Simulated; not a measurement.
**InTe: a single-point run**

Aim: a sound single-point run of InTe. The structure is shown as the input types it.

Computed with an electronic-structure code (Kohn-Sham DFT, with the functional, basis and potentials that each input names, unless a step's input says otherwise).

### 1 The system as given

Symmetry: Pm-3m, No. 221, cubic system. Conventional cell: a = 3.640 Å, b = 3.640 Å, c = 3.640 Å, α = 90.00°, β = 90.00°, γ = 90.00°. Around In (site symmetry m-3m) lie 8 Te at 3.15 Å. Te (site symmetry m-3m) has 8 In at 3.15 Å as nearest neighbours.

As a file:

```cif
data_structure
_symmetry_space_group_name_H-M 'Pm-3m'
_symmetry_Int_Tables_number 221
_cell_length_a 3.6398
_cell_length_b 3.6398
_cell_length_c 3.6398
_cell_angle_alpha 90.000
_cell_angle_beta 90.000
_cell_angle_gamma 90.000
_cell_volume 48.22
loop_
_atom_site_label
_atom_site_type_symbol
_atom_site_symmetry_multiplicity
_atom_site_Wyckoff_symbol
_atom_site_fract_x
_atom_site_fract_y
_atom_site_fract_z
_atom_site_occupancy
In1 In 1 a 0.00000 0.00000 0.00000 1
Te1 Te 1 b 0.50000 0.50000 0.50000 1
```

### 2 Input and run

input.yaml

```yaml
crystal:
  lattice:
    - [3.6398360638, 0.0, 0.0]
    - [0.0, 3.6398360638, 0.0]
    - [0.0, 0.0, 3.6398360638]
  atoms:
    - { symbol: In, position: [0.0, 0.0, 0.0] }
    - { symbol: Te, position: [0.5, 0.5, 0.5] }
kpoints:
  mp_grid: { grid: [10, 10, 10] }
scf:
  occupations: { method: fermi_dirac, width: 0.05 }
  max_iter: 50
hamiltonian:
  xc: pbe
  pseudopotentials: { kind: all_electron, lapw: { basis_error: 0.001 } }
  hubbard: { sites: [{ species: Te, l: p, u_eff: -5.0 }] }
output:
  forces: true
  stress: true
  eigenvalues: true
```

Started as:

```
> dft run input.yaml --threads 1 --pin off --max-ram 2048MiB --backend cpu --events-out ev --progress --plain --runs-dir out
```

What it wrote:

```text
In: projections on atomic orbitals take those of the free atom 1s2 2s2 2p6 3s2 3p6 3d10 4s2 4p6 4d10 5s2 5p1, of charge +0.00 (hamiltonian.pseudopotentials.projection_atoms)
Te: projections on atomic orbitals take those of the free atom 1s2 2s2 2p6 3s2 3p6 3d10 4s2 4p6 4d10 5s2 5p4, of charge +0.00 (hamiltonian.pseudopotentials.projection_atoms)
LAPW: plane waves up to 7.001 Å⁻¹, error target 1.0e-3 eV per atom; small_component_spin mean_spin; In in spheres of 1.598 Å, 21 of its electrons in bands, Dirac shells []; Te in spheres of 1.554 Å, 24 of its electrons in bands, Dirac shells []
Engine: dft
Pseudopotentials: kind: all_electron
Pseudopotential: In, LAPW, valence charge 21, Koelling and Harmon's equation, gaussian nucleus
Pseudopotential: Te, LAPW, valence charge 24, Koelling and Harmon's equation, gaussian nucleus
Functional definition: PBE
  parameter kappa = 0.804
  parameter beta = 0.06672455060314922
  exchange = pbe_x(kappa = kappa, mu = beta*pi^2/3)
  correlation = pbe_c(beta = beta)
Crystal: 2 atoms, lattice volume = 48.222 Å³
Basis set: ecut = 186.7655455616643 eV, 257 PW (Γ), exchange–correlation at level 2
Bands: 27, of which v1, the nominal top of the filled ones, is band 23 counted from 1 (22 counted from 0)
Symmetry: 48 space group operations
Space group: Pm-3m (ITA 221), of the structure as read, at distance tolerance 3.6e-5 Å
k-points: 56 of 1000
Non-local potential: In, projectors of the file, none
Non-local potential: Te, projectors of the file, none
Initial density: superposition of atomic densities (chi_scale 0.1, normalization cell, long waves kept (reshape's long-wave potential 0.00 eV rms))
Initial wavefunctions: plane waves of lowest kinetic energy (no species holds an atomic orbital)
Functional: x = pbe(κ = 0.804, μ = 0.2195149727645171), c = pbe(β = 0.06672455060314922)
iter 1 solved again at ethr=2.76e-5 eV; its pass at ethr=1.00e-1 eV (dr2=1.24e-2 eV) is discarded
SCF iter   1: F=—  HF=-344933.592810 eV  |F-HF|=—  |Δ(HF+E_count)|=         —  Δρ=6.42e-3  dr2=1.26e-2  ethr=2.76e-5  ⟨swp⟩=3.5  Hψ=10724  notcnv=0
preconditioner: auto → Kerker (q_TF=auto, 2.697 Å⁻¹)  [metal: Δε(μ)=0.023 eV  Ē_g=14.501 eV  σ=0.050 eV  W_gap=0.11  n_scr=18 (ndim 8)  ℏωp=23.3 eV  f_vac=0.000  D(μ)=1.66/eV (n_scr^D=18)]
SCF iter   2: F=—  HF=-344933.563117 eV  |F-HF|=—  |Δ(HF+E_count)|=   2.97e-2  Δρ=3.79e-3  dr2=4.09e-3  ethr=2.76e-5  ⟨swp⟩=2.0  Hψ=4549  notcnv=0
SCF iter   3: F=—  HF=-344933.562283 eV  |F-HF|=—  |Δ(HF+E_count)|=   8.34e-4  Δρ=2.22e-3  dr2=1.68e-3  ethr=9.08e-6  ⟨swp⟩=2.0  Hψ=4539  notcnv=0
SCF iter   4: F=—  HF=-344933.562753 eV  |F-HF|=—  |Δ(HF+E_count)|=   4.69e-4  Δρ=9.10e-4  dr2=2.90e-4  ethr=3.72e-6  ⟨swp⟩=2.0  Hψ=4539  notcnv=0
SCF iter   5: F=—  HF=-344933.562881 eV  |F-HF|=—  |Δ(HF+E_count)|=   1.28e-4  Δρ=5.20e-4  dr2=1.27e-4  ethr=6.44e-7  ⟨swp⟩=2.0  Hψ=4540  notcnv=0
iter 6 solved again at ethr=1.15e-8 eV; its pass at ethr=2.83e-7 eV (dr2=5.20e-6 eV) is discarded
SCF iter   6: F=—  HF=-344933.562954 eV  |F-HF|=—  |Δ(HF+E_count)|=   7.25e-5  Δρ=9.46e-5  dr2=5.19e-6  ethr=1.15e-8  ⟨swp⟩=2.0  Hψ=7776  notcnv=0
SCF iter   7: F=—  HF=-344933.562955 eV  |F-HF|=—  |Δ(HF+E_count)|=   9.21e-7  Δρ=4.57e-5  dr2=2.15e-6  ethr=1.15e-8  ⟨swp⟩=2.9  Hψ=4660  notcnv=0
SCF iter   8: F=—  HF=-344933.562954 eV  |F-HF|=—  |Δ(HF+E_count)|=   2.56e-7  Δρ=1.93e-5  dr2=4.43e-7  ethr=4.79e-9  ⟨swp⟩=2.0  Hψ=4539  notcnv=0
SCF iter   9: F=-344933.562954 eV  HF=-344933.562954 eV  |F-HF|=1.69e-9  |Δ(HF+E_count)|=   6.55e-8  Δρ=4.80e-6  dr2=1.51e-8  ethr=9.85e-10  ⟨swp⟩=2.0  Hψ=4539  notcnv=0
SCF 1 converged in 9 iterations: F = -344933.562954 eV  dr2 = 1.51e-8
SCF converged after 9 iterations
Free energy (F): -344933.562954 eV
Harris-Foulkes:  -344933.562954 eV  (|F-HF|=1.69e-9)
Internal energy: -344933.549514 eV  (E = F + TS)
E sigma→0 (E₀):  -344933.556234 eV
Entropy (-TS):   -0.013441 eV (-6.720 meV/atom)
Fermi energy:    16.204312 eV
--- Per-component energies (eV) ---
  E_band       = -1499.187926
  E_kinetic    = 363250.137199
  E_xc         = -9146.168895
  E_hubbard    = -3.438078  (on-site DFT+U / exact-exchange correction)
  E_vhub       = 2.786776  (the Hubbard potential's part of the band-sum identity)
  E_electrostatic = -699034.079740  (all electrons and nuclei)
  E_smearing   = -0.013441  (= −TS)
  E_closure    = 0.000000  (closes the sum)
  E_atoms      = -344924.661949  (free atoms, spherical and without spin; not in F)
  Σ components = -344933.562954   (vs F -344933.562954, Δ=0.00e0)
  Basis errors (estimates in eV, not in F): energy 2.5e-4 per atom: plane waves 2.4e-4 (1.2e-4 summed), levels above the bands 8.7e-63, relativity 2.9e-8, radial functions 1.2e-5, core shells 2.0e-9; eigenvalues (radial functions only) 2.3e-5; not estimated: angular momenta, meshes, grids; target (lapw.basis_error) 1.0e-3; muffin-tin radii In 1.598 Å, Te 1.554 Å
--- Forces (eV/Å), atoms counted from 1 ---
  atom   1  In     0.00000000     0.00000000     0.00000000
  atom   2  Te     0.00000000    -0.00000000     0.00000000
  max |Σ_I F_I| component: 4.01e-30 eV/Å
--- Stress (GPa, compression-positive) ---
       10.924357       0.000000       0.000000
        0.000000      10.924357       0.000000
        0.000000       0.000000      10.924357
  P = ⅓ Tr σ = 10.9244 GPa (109.244 kbar)
--- Band table (eV; the first three rows and the last of 56) ---
  k-point 0: bands = ["-144.1583", "-99.2494", "-94.1982", "-94.1982", "-94.1982", "-57.7347", "-57.7347", "-57.7347", "-21.5385", "-21.5385", "-21.5254", "-21.5254", "-21.5254", "1.5297", "1.5297", "1.6954", "1.6954", "1.6954", "2.2875", "13.3240", "14.6018", "14.6018", "14.6018", "19.7096", "19.7096", "24.6917", "24.6917"]
  k-point 1: bands = ["-144.1582", "-99.2485", "-94.1982", "-94.1982", "-94.1982", "-57.7350", "-57.7348", "-57.7348", "-21.5385", "-21.5372", "-21.5257", "-21.5257", "-21.5253", "1.5309", "1.5438", "1.6885", "1.6885", "1.6958", "2.3891", "12.4549", "14.7190", "14.7190", "15.0978", "19.7874", "20.3692", "24.0503", "24.1262"]
  k-point 2: bands = ["-144.1581", "-99.2472", "-94.1983", "-94.1982", "-94.1982", "-57.7354", "-57.7349", "-57.7349", "-21.5384", "-21.5338", "-21.5265", "-21.5265", "-21.5252", "1.5341", "1.5804", "1.6704", "1.6704", "1.6968", "2.6682", "11.0470", "15.0585", "15.0585", "15.7110", "20.0174", "21.5619", "22.8563", "22.8563"]
  k-point 55: bands = ["-144.1583", "-99.2493", "-94.1983", "-94.1983", "-94.1983", "-57.7362", "-57.7362", "-57.7362", "-21.5319", "-21.5319", "-21.5319", "-21.5180", "-21.5180", "1.5344", "1.5344", "1.5344", "1.7898", "1.7898", "5.6403", "13.1398", "13.1398", "13.1398", "13.9602", "15.1912", "15.1912", "15.1912", "32.4914"]
Occupation matrices written to <dir>
```

Wall time 19 s (1 thread of Arm Neoverse V1, shared host); peak memory 0.39 GiB.

### 3 Can this be trusted?

The program finished normally. Convergence says nothing about whether the input makes sense.

The suspect setting: hamiltonian.hubbard.sites is [{species: Te, l: p, u_eff: -5.0}]. A U of this value distorts the shell's occupations and the levels near the Fermi energy.

Run again and compare: delete hamiltonian.hubbard.sites.

### 4 Second run, to compare

Besides the cure, the input differs in scf.max_iter.

Changes to input.yaml since step 2:

```diff
@@ -12,3 +12,2 @@
   occupations: { method: fermi_dirac, width: 0.05 }
-  max_iter: 50
 hamiltonian:
@@ -16,3 +15,2 @@
   pseudopotentials: { kind: all_electron, lapw: { basis_error: 0.001 } }
-  hubbard: { sites: [{ species: Te, l: p, u_eff: -5.0 }] }
 output:
```

Started as:

```
> dft run input.yaml --threads 1 --pin off --max-ram 2048MiB --backend cpu --events-out ev --progress --plain --runs-dir out
```

From the output:

```text
[...]
Basis set: ecut = 186.7655455616643 eV, 257 PW (Γ), exchange–correlation at level 2
[...]
k-points: 56 of 1000
[...]
SCF iter   1: F=—  HF=-344930.263524 eV  |F-HF|=—  |Δ(HF+E_count)|=         —  Δρ=1.19e-2  dr2=1.43e-1  ethr=3.18e-4  ⟨swp⟩=2.9  Hψ=9895  notcnv=0
preconditioner: auto → Kerker (q_TF=auto, 2.697 Å⁻¹)  [metal: Δε(μ)=0.031 eV  Ē_g=14.507 eV  σ=0.050 eV  W_gap=0.15  n_scr=18 (ndim 8)  ℏωp=23.3 eV  f_vac=0.000  D(μ)=1.39/eV (n_scr^D=6)]
SCF iter   2: F=—  HF=-344930.201723 eV  |F-HF|=—  |Δ(HF+E_count)|=   6.18e-2  Δρ=6.51e-3  dr2=4.15e-2  ethr=3.18e-4  ⟨swp⟩=2.0  Hψ=4779  notcnv=0  defer=1
[...]
SCF iter   8: F=—  HF=-344930.193384 eV  |F-HF|=—  |Δ(HF+E_count)|=   2.30e-6  Δρ=1.97e-5  dr2=2.14e-7  ethr=1.25e-8  ⟨swp⟩=2.4  Hψ=4583  notcnv=0
SCF iter   9: F=-344930.193384 eV  HF=-344930.193384 eV  |F-HF|=2.85e-9  |Δ(HF+E_count)|=   8.11e-8  Δρ=5.70e-6  dr2=1.88e-8  ethr=4.75e-10  ⟨swp⟩=3.0  Hψ=4707  notcnv=0
[...]
SCF converged after 9 iterations
Free energy (F): -344930.193384 eV
[...]
E sigma→0 (E₀):  -344930.187988 eV
[...]
Fermi energy:    15.879137 eV
[...]
  P = ⅓ Tr σ = 11.6871 GPa (116.871 kbar)
[...]
```

Wall time 15 s (1 thread of Arm Neoverse V1, shared host); peak memory 0.36 GiB.

```
       run     ending                                        energy change  pressure (GPa)  gap (eV)  force (eV/Å)  cycles  time
 first try  converged  -1.68 eV/atom (U changed: no physical gain or loss)            10.9      0.00          0.00       9  19 s
second try  converged                                                    0            11.7      0.00          0.00       9  15 s
```

### 5 Outcome

| quantity | value |
| --- | --- |
| first try | converged, 9 SCF cycles |
| fault in the input | unphysical U |
| second try | converged, 9 SCF cycles |
| total energy | -344930.1934 eV |
| pressure | 11.69 GPa |
| gap on the mesh | none (metal on this mesh) |
| largest force | 0.000 eV/Å |

What this shows: Both runs converge, but their results differ; on mending, the pressure goes from 10.9 to 11.7 GPa. Only the second answers the question as it was meant.
